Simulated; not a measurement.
**Two states of GdSn3**

```xyz
8
Lattice="4.6919 0.0000 0.0000 0.0000 9.3838 0.0000 0.0000 0.0000 4.6919" Properties=species:S:1:pos:R:3 pbc="T T T"
Sn    0.0000    2.3460    2.3460
Sn    0.0000    7.0379    2.3460
Sn    2.3460    0.0000    2.3460
Sn    2.3460    4.6919    2.3460
Sn    2.3460    2.3460    0.0000
Sn    2.3460    7.0379    0.0000
Gd    0.0000    0.0000    0.0000
Gd    0.0000    4.6919    0.0000
```

Level: PBE; 420 eV; 5×3×5 Γ-centred mesh; methfessel-paxton occupations (width 0.2423 eV); the program, fixed geometry.

State A: Gd7 up, Gd8 down (collinear spin). State B: Gd7 up, Gd8 up (collinear spin).

Compare the two self-consistent states.

State A is lower by 4.1 meV an atom at zero smearing; in free energy at this smearing B lies +3.4 meV an atom from A. So small a gap isn't resolved on this mesh where a state is a metal.

```json
{"state": "A", "free energy (meV/atom)": "0.0", "largest moment in a small sphere (μB)": "6.95", "net moment (μB/cell)": "0.00", "gap on mesh (eV)": "metal", "pressure (GPa)": "1.6", "largest force (eV/Å)": "0.00"}
{"state": "B", "free energy (meV/atom)": "3.4", "largest moment in a small sphere (μB)": "6.90", "net moment (μB/cell)": "13.74", "gap on mesh (eV)": "metal", "pressure (GPa)": "1.7", "largest force (eV/Å)": "0.00"}
```

Origin: a database entry at a rescaled volume. Caveats: wide smearing; f shells without a U or exact exchange are poorly placed.

Timing: of two timed runs behind this (inputs of 8 atoms), the shorter needed 32 s of wall time and the longer 45 s, on one thread (processor not recorded). The program was a development build.
